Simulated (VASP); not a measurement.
# Ta2H (C222) in VASP: notebook

One crystal, Ta2H, is run at these levels: PBE, PBE+D3(BJ); tasks: relaxation of cell and atoms.

All numbers are computed with VASP 6.6.1; they aren't measurements. Logs are shortened: lines on timing, memory, paths and dates and some standing lists are left out, and cuts for length are marked.

## (1) Starting point

It takes space group C222 (No. 21, orthorhombic). Conventional cell: a = 3.441 Å, b = 4.743 Å, c = 4.759 Å, α = 90.00°, β = 90.00°, γ = 90.00°. Ta (site symmetry 2) is surrounded by 2 H at 1.93 Å. H (site symmetry 222) has 4 Ta at 1.93 Å as nearest neighbours.

The cell comes from a database or a generator and needn't be the stable form of this composition.

## (2) Relaxation of cell and atoms, PBE

Input file INCAR:

```
SYSTEM = Ta2H
PREC = Accurate
ENCUT = 600
EDIFF = 1E-7
ISMEAR = 0
SIGMA = 0.1
LREAL = .FALSE.
LASPH = .TRUE.
NELM = 80
ALGO = Fast
ISIF = 3
LWAVE = .FALSE.
LCHARG = .FALSE.
GGA = PE
IBRION = 2
NSW = 90
EDIFFG = -0.005
```

Input file KPOINTS:

```
regular mesh
0
G
  16 16 10
  0 0 0
```

Input file POSCAR:

```
Ta2H
1.0
    1.7204951100     -2.3714690300      0.0000000000
    1.7204951100      2.3714690300      0.0000000000
    0.0000000000      0.0000000000      4.7585693900
Ta H
2 1
Direct
    0.0000000000      0.5000000000      0.2645697700
    0.5000000000      0.0000000000      0.7354302300
    0.0000000000      0.0000000000      0.0000000000
```

Potentials or basis: VASP PAW PBE potentials, release 64 (Ta_pv, H).

The run is started by

```bash
$ cat potpaw_PBE.64/Ta_pv/POTCAR potpaw_PBE.64/H/POTCAR > POTCAR
$ mpirun -np 1 vasp_std > vasp.out
```

OUTCAR:

```text
SYSTEM = Ta2H
   PREC = Accurate
   ENCUT = 600
   EDIFF = 1E-7
   ISMEAR = 0
   LREAL = .FALSE.
   LASPH = .TRUE.
   NELM = 80
   ISIF = 3
   GGA = PE
   IBRION = 2
   NSW = 90
   EDIFFG = -0.005

 ion  position               nearest neighbor table
   1  0.000  0.500  0.265-   3 1.93   3 1.93   2 2.82   2 2.82   2 3.05   2 3.05   2 3.26   2 3.26
                             2 3.46   2 3.46
   2  0.500  0.000  0.735-   3 1.93   3 1.93   1 2.82   1 2.82   1 3.05   1 3.05   1 3.26   1 3.26
                             1 3.46   1 3.46
   3  0.000  0.000  0.000-   1 1.93   2 1.93   1 1.93   2 1.93

  LATTYP: Found a base centered orthorhombic cell.
 ALAT       =     3.4409902200
 B/A-ratio  =     1.3783642954
 C/A-ratio  =     1.3829069790

  Lattice vectors:

 A1 = (   1.7204951100,  -2.3714690300,   0.0000000000)
 A2 = (   1.7204951100,   2.3714690300,   0.0000000000)
 A3 = (   0.0000000000,   0.0000000000,   4.7585693900)

Analysis of symmetry for initial positions (statically):
=====================================================================
 Subroutine PRICEL returns:
 Original cell was already a primitive cell.

 Routine SETGRP: Setting up the symmetry group for a
 base centered orthorhombic supercell.

 Subroutine GETGRP returns: Found  4 space group operations
 (whereof  4 operations were pure point group operations)
 out of a pool of  8 trial point group operations.

The static configuration has the point symmetry D_2 .

Analysis of symmetry for dynamics (positions and initial velocities):
=====================================================================
 Subroutine PRICEL returns:
 Original cell was already a primitive cell.

 Routine SETGRP: Setting up the symmetry group for a
 base centered orthorhombic supercell.

 Subroutine GETGRP returns: Found  4 space group operations
 (whereof  4 operations were pure point group operations)
 out of a pool of  8 trial point group operations.

The dynamic configuration has the point symmetry D_2 .

 Subroutine INISYM returns: Found  4 space group operations
 (whereof  4 operations are pure point group operations),
 and found     1 'primitive' translations

----------------------------------------------------------------------------------------

                                     Primitive cell

  volume of cell :      38.8309

  direct lattice vectors                    reciprocal lattice vectors
     1.720495110 -2.371469030  0.000000000     0.290614020 -0.210839776  0.000000000
[... 107 lines left out ...]
     AMIX     =   0.40;   BMIX     =  1.00
     AMIX_MAG =   1.60;   BMIX_MAG =  1.00
  volume/ion in A,a.u.               =      12.94        87.35
  Fermi-wavevector in a.u.,A,eV,Ry     =   1.374860  2.598108 25.718261  1.890239
  Thomas-Fermi vector in A             =   2.500248
   LORBIT       =      0    0 simple, 1 ext, 2 COOP (PROOUT), +10 PAW based schemes
   GGA     = PE    functional components
   LHFCALC =     F    Hartree Fock is set to
   AEXX    =    0.0000 exact exchange contribution
   IVDW    =     0    specifies the selected vdW correction
   LEPSILON=     F    determine dielectric tensor
   LRPA    =     F    only Hartree local field effects (RPA)
 conjugate gradient relaxation of ions
 non-spin polarized calculation
 RMM-DIIS sequential band-by-band and
 Gauss-broadening in eV      SIGMA  =   0.10
  energy-cutoff  :      600.00
  volume of cell :       38.83
 maximum number of plane-waves:      1320
   NGX = 11   NGY = 11   NGZ = 19

--------------------------------------- Ionic step        1  -------------------------------------------

 number of electron      23.0000002 magnetization

 Free energy of the ion-electron system (eV)
  ---------------------------------------------------
  ext. energy  EPLUGINS =         0.00000000
  ---------------------------------------------------
  free energy    TOTEN  =       -27.46945396 eV

  energy without entropy =      -27.46178257  energy(sigma->0) =      -27.46561826

------------------------ aborting loop because EDIFF is reached ----------------------------------------

  FORCE on cell =-STRESS in cart. coord.  units (eV):
  Direction    XX          YY          ZZ          XY          YZ          ZX
  --------------------------------------------------------------------------------------
  -------------------------------------------------------------------------------------
  Total        0.2354612      0.6644333      0.7894806      0.0000000      0.0000000      0.0000000
  in kB        9.7152216     27.4147721     32.5742740      0.0000000      0.0000000      0.0000000
  external PRESSURE =      23.2347559 kB  Pullay stress =       0.0000000 kB
[... 209 lines left out ...]
--------------------------------------- Ionic step        7  -------------------------------------------

 number of electron      23.0000002 magnetization

 Free energy of the ion-electron system (eV)
  ---------------------------------------------------
  ext. energy  EPLUGINS =         0.00000000
  ---------------------------------------------------
  free energy    TOTEN  =       -27.47431228 eV

  energy without entropy =      -27.46692337  energy(sigma->0) =      -27.47061783

 E-fermi :   5.3559     XC(G=0): -12.4362

 val. band max:        5.3512100490   @ k =   0.5000   0.1250   0.5000
 cond. band min:       5.3620782495   @ k =   0.3125   0.1250   0.0000
 fundamental gap:      0.0108682005
 Fermi energy:         5.3558689520

 k-point     1 :       0.0000    0.0000    0.0000
  band No.  band energies     occupation
      1     -29.1235      2.00000
      2     -28.4607      2.00000
      3     -28.1792      2.00000
      4     -28.1786      2.00000
      5     -28.1531      2.00000
      6     -28.1222      2.00000
      7      -4.3049      2.00000
      8       0.9648      2.00000
      9       2.3233      2.00000
     10       4.6925      2.00000
     11       5.6465      0.00004
     12       5.6574      0.00002
     13       6.1139      0.00000
     14       8.4316      0.00000
[... 401 lines left out ...]
      2     -28.4755      2.00000
      3     -28.2062      2.00000
      4     -28.1915      2.00000
      5     -28.1752      2.00000
      6     -28.1361      2.00000
      7      -4.1683      2.00000
      8       1.1144      2.00000
      9       2.3573      2.00000
     10       4.5906      2.00000
     11       5.5472      0.00682
     12       5.8116      0.00000
     13       6.0354      0.00000
     14       8.3283      0.00000
     15       8.4934      0.00000

 [... further k-points ...]
[... 5 lines left out ...]
  --------------------------------------------------------------------------------------
  -------------------------------------------------------------------------------------
  Total       -0.0006661      0.0041670     -0.0096331      0.0000000      0.0000000      0.0000000
  in kB       -0.0272116      0.1702191     -0.3935070      0.0000000      0.0000000      0.0000000
  external PRESSURE =      -0.0834998 kB  Pullay stress =       0.0000000 kB
[... 18 lines left out ...]
  FREE ENERGIE OF THE ION-ELECTRON SYSTEM (eV)
  ---------------------------------------------------
  free  energy   TOTEN  =       -27.4743122770 eV

  energy  without entropy=      -27.4669233737  energy(sigma->0) =      -27.47061783

 reached required accuracy - stopping structural energy minimisation
```

OSZICAR:

```text
N       E                     dE             d eps       ncg     rms          rms(c)
DAV:   1     0.174052885474E+03    0.17405E+03   -0.13921E+04 13140   0.168E+03
DAV:   2    -0.247094013764E+02   -0.19876E+03   -0.19719E+03 15618   0.432E+02
DAV:   3    -0.289044001103E+02   -0.41950E+01   -0.40934E+01 17963   0.561E+01
[... 68 lines left out ...]
RMM:   2    -0.274743093892E+02   -0.25301E-04   -0.34431E-04 13397   0.210E-01    0.934E-03
RMM:   3    -0.274743114611E+02   -0.20719E-05   -0.48975E-05 13262   0.787E-02    0.321E-03
RMM:   4    -0.274743121473E+02   -0.68615E-06   -0.78172E-06 14446   0.260E-02    0.255E-03
RMM:   5    -0.274743122662E+02   -0.11893E-06   -0.14188E-06 14279   0.121E-02    0.156E-03
RMM:   6    -0.274743122770E+02   -0.10783E-07   -0.22664E-07  8723   0.482E-03
   7 F= -.27474312E+02 E0= -.27470618E+02  d E =-.158349E-04
```

Run time: 8.9 min. Hardware: 1 thread of Intel Xeon Platinum 8488C (Sapphire Rapids), shared host; peak memory 0.42 GiB.

What came out:

* Free energy: -27.4743 eV
* Relaxed volume: 13.07 Å³/atom
* Relaxed cell: a = 2.937 Å, b = 2.937 Å, c = 4.801 Å, α = 90.00°, β = 90.00°, γ = 108.67°
* Space group after relaxing (to 0.05 Å): C222 (No. 21)
* Energy gained by relaxing: 1.6 meV/atom
* Ionic steps: 7
* Pressure after relaxing: 0.0 GPa
* Band gap on the k mesh: none (metal or under the smearing width)

The path:
```csv
step,energy change (eV),largest force (eV/Å),pressure (GPa),volume (Å³)
1,0.0000,0.0064,2.32,38.83
2,0.0023,0.0258,-3.31,39.89
3,-0.0039,0.0081,-0.23,39.30
4,-0.0046,0.0057,-0.11,39.26
5,-0.0048,0.0167,0.00,39.22
6,-0.0048,0.0171,0.00,39.22
7,-0.0049,0.0008,-0.01,39.22
```

Final structure:
```
Ta H
1.0
     1.71218   -2.38571    0.00000
     1.71218    2.38571    0.00000
     0.00000    0.00000    4.80097
Ta H
2 1
Direct
  0.00000 0.50000 0.26449
  0.50000 0.00000 0.73551
  0.00000 0.00000 0.00000
```

The run has no spin-orbit coupling, so splittings on Ta are missing.

## (3) Relaxation of cell and atoms, PBE+D3(BJ)

INCAR, as its differences from that of step 2:

```diff
@@ -14,2 +14,3 @@
 GGA = PE
+IVDW = 12
 IBRION = 2
```

KPOINTS is that of step 2.

POSCAR is that of step 2.

Potentials or basis: VASP PAW PBE potentials, release 64 (Ta_pv, H).

The run is started by

```bash
$ cat potpaw_PBE.64/Ta_pv/POTCAR potpaw_PBE.64/H/POTCAR > POTCAR
$ mpirun -np 1 vasp_std > vasp.out
```

OUTCAR:

```text
SYSTEM = Ta2H
   PREC = Accurate
   ENCUT = 600
   EDIFF = 1E-7
   ISMEAR = 0
   LREAL = .FALSE.
   LASPH = .TRUE.
   NELM = 80
   ISIF = 3
   GGA = PE
   IVDW = 12
   IBRION = 2
   NSW = 90
   EDIFFG = -0.005
 IVDW          = 12

 ion  position               nearest neighbor table
   1  0.000  0.500  0.265-   3 1.93   3 1.93   2 2.82   2 2.82   2 3.05   2 3.05   2 3.26   2 3.26
                             2 3.46   2 3.46
   2  0.500  0.000  0.735-   3 1.93   3 1.93   1 2.82   1 2.82   1 3.05   1 3.05   1 3.26   1 3.26
                             1 3.46   1 3.46
   3  0.000  0.000  0.000-   1 1.93   2 1.93   1 1.93   2 1.93

  LATTYP: Found a base centered orthorhombic cell.
 ALAT       =     3.4409902200
 B/A-ratio  =     1.3783642954
 C/A-ratio  =     1.3829069790

  Lattice vectors:

 A1 = (   1.7204951100,  -2.3714690300,   0.0000000000)
 A2 = (   1.7204951100,   2.3714690300,   0.0000000000)
 A3 = (   0.0000000000,   0.0000000000,   4.7585693900)

Analysis of symmetry for initial positions (statically):
=====================================================================
 Subroutine PRICEL returns:
 Original cell was already a primitive cell.

 Routine SETGRP: Setting up the symmetry group for a
 base centered orthorhombic supercell.

 Subroutine GETGRP returns: Found  4 space group operations
 (whereof  4 operations were pure point group operations)
 out of a pool of  8 trial point group operations.

The static configuration has the point symmetry D_2 .

[... 288 lines left out ...]
--------------------------------------- Ionic step        8  -------------------------------------------

 number of electron      22.9999998 magnetization

------------------------ aborting loop because EDIFF is reached ----------------------------------------
[... 77 lines left out ...]
--------------------------------------- Ionic step       10  -------------------------------------------

 number of electron      22.9999998 magnetization

 Free energy of the ion-electron system (eV)
  ---------------------------------------------------
  ext. energy  EPLUGINS =         0.00000000
  ---------------------------------------------------
  free energy    TOTEN  =       -27.45214588 eV

  energy without entropy =      -27.44525507  energy(sigma->0) =      -27.44870048

 E-fermi :   5.5882     XC(G=0): -12.5865

 val. band max:        5.5857247339   @ k =  -0.2500   0.1875   0.4000
 cond. band min:       5.5884948179   @ k =  -0.1875   0.0625   0.2000
 fundamental gap:      0.0027700840
 Fermi energy:         5.5881954566

 k-point     1 :       0.0000    0.0000    0.0000
  band No.  band energies     occupation
      1     -28.8752      2.00000
      2     -28.1381      2.00000
      3     -27.8305      2.00000
      4     -27.8300      2.00000
      5     -27.8043      2.00000
      6     -27.7711      2.00000
      7      -4.2215      2.00000
      8       1.0706      2.00000
      9       2.5197      2.00000
     10       4.9520      2.00000
     11       5.8950      0.00001
     12       5.9060      0.00001
     13       6.3332      0.00000
     14       8.7905      0.00000
[... 401 lines left out ...]
      2     -28.1543      2.00000
      3     -27.8600      2.00000
      4     -27.8470      2.00000
      5     -27.8268      2.00000
      6     -27.7865      2.00000
      7      -4.0802      2.00000
      8       1.2243      2.00000
      9       2.5591      2.00000
     10       4.8377      2.00000
     11       5.7893      0.00446
     12       6.0659      0.00000
     13       6.2522      0.00000
     14       8.6382      0.00000
     15       8.8324      0.00000

 [... further k-points ...]

------------------------ aborting loop because EDIFF is reached ----------------------------------------

 Edisp (eV)   -1.45329

 E8    (eV) :    -0.7250
[... 26 lines left out ...]
  FREE ENERGIE OF THE ION-ELECTRON SYSTEM (eV)
  ---------------------------------------------------
  free  energy   TOTEN  =       -28.9054371983 eV

  energy  without entropy=      -28.8985463826  energy(sigma->0) =      -28.90199179

 reached required accuracy - stopping structural energy minimisation
```

OSZICAR:

```text
N       E                     dE             d eps       ncg     rms          rms(c)
DAV:   1     0.174052885474E+03    0.17405E+03   -0.13921E+04 13140   0.168E+03
DAV:   2    -0.247094013764E+02   -0.19876E+03   -0.19719E+03 15618   0.432E+02
DAV:   3    -0.289044001103E+02   -0.41950E+01   -0.40934E+01 17963   0.561E+01
[... 101 lines left out ...]
       N       E                     dE             d eps       ncg     rms          rms(c)
DAV:   1    -0.274521510131E+02   -0.23290E-03   -0.21400E-04 14204   0.157E-01    0.169E-02
RMM:   2    -0.274521471588E+02    0.38543E-05   -0.59452E-06 13172   0.245E-02    0.721E-03
RMM:   3    -0.274521459369E+02    0.12219E-05   -0.43699E-06 13179   0.176E-02    0.285E-03
RMM:   4    -0.274521458835E+02    0.53386E-07   -0.53060E-07 10569   0.648E-03
  10 F= -.28905437E+02 E0= -.28901992E+02  d E =-.363093E-05
```

CONTCAR:

```text
Ta2H
   1.00000000000000
     1.6901881357016415   -2.3660742541362101    0.0000000000000000
     1.6901881357016415    2.3660742541362101    0.0000000000000000
     0.0000000000000000    0.0000000000000000    4.7603659596222085
  Ta              H
     2     1
Direct
     0.0000000000000000    0.5000000000000000    0.2641832976684318
     0.5000000000000000    0.0000000000000000    0.7358167023315683
     0.0000000000000000    0.0000000000000000    0.0000000000000000

  0.00000000E+00  0.00000000E+00  0.00000000E+00
  0.00000000E+00  0.00000000E+00  0.00000000E+00
  0.00000000E+00  0.00000000E+00  0.00000000E+00
```

Wall time 12 min (1 thread of Intel Xeon Platinum 8488C (Sapphire Rapids), shared host); peak memory 0.44 GiB.

What came out:

* Free energy: -28.9054 eV
* Relaxed volume: 12.69 Å³/atom
* Relaxed cell: a = 2.908 Å, b = 2.908 Å, c = 4.760 Å, α = 90.00°, β = 90.00°, γ = 108.92°
* Space group after relaxing (to 0.05 Å): C222 (No. 21)
* Energy gained by relaxing: 4.0 meV/atom
* Ionic steps: 10
* Pressure after relaxing: 0.0 GPa
* Largest force after relaxing: 0.004 eV/Å
* Band gap on the k mesh: none (metal or under the smearing width)
* Dispersion energy per atom: -0.484 eV

Forces on the atoms (eV/Å):
```
Ta   0.000  0.000 -0.004
Ta   0.000  0.000  0.004
H    0.000  0.000  0.000
```

Step by step:
| step | energy change (eV) | largest force (eV/Å) | pressure (GPa) | volume (Å³) |
| --- | --- | --- | --- | --- |
| 1 | 0.0000 | 0.0015 | -3.80 | 38.83 |
| 2 | 0.0067 | 0.0665 | 5.97 | 37.13 |
| 3 | -0.0097 | 0.0299 | 0.23 | 38.08 |
| 4 | -0.0116 | 0.0074 | 0.12 | 38.07 |
| 5 | -0.0120 | 0.0099 | 0.04 | 38.07 |
| 6 | -0.0120 | 0.0088 | 0.04 | 38.07 |
| 7 | -0.0120 | 0.0033 | -0.07 | 38.09 |
| 8 | -0.0120 | 0.0010 | -0.05 | 38.09 |
| 9 | -0.0120 | 0.0052 | 0.05 | 38.07 |
| 10 | -0.0120 | 0.0036 | 0.03 | 38.07 |

Final structure:
```
Ta H
1.0
     1.69019   -2.36607    0.00000
     1.69019    2.36607    0.00000
     0.00000    0.00000    4.76037
Ta H
2 1
Direct
  0.00000 0.50000 0.26418
  0.50000 0.00000 0.73582
  0.00000 0.00000 0.00000
```

Levels at points of the mesh, in eV from the Fermi level:
| k point | band 10 | band 11 | band 12 | band 13 | band 14 | band 15 |
| --- | --- | --- | --- | --- | --- | --- |
| (0.00, 0.00, 0.00) | -0.64 | 0.31 | 0.32 | 0.75 | 3.20 | 3.51 |
| (0.50, 0.00, 0.00) | -1.77 | -0.81 | -0.80 | 2.84 | 3.01 | 4.21 |
| (0.50, 0.50, 0.00) | -2.30 | -0.11 | 3.37 | 3.87 | 6.06 | 6.14 |
| (0.00, 0.00, 0.50) | -1.12 | -0.75 | 0.33 | 2.40 | 3.03 | 3.03 |
| (0.50, 0.00, 0.50) | -1.72 | -0.46 | 0.98 | 3.17 | 3.26 | 4.33 |
| (0.50, 0.50, 0.50) | -2.10 | 0.36 | 0.38 | 0.77 | 1.58 | 6.11 |

Caveat: pairwise dispersion overbinds metals, which lowers pressure and volume.
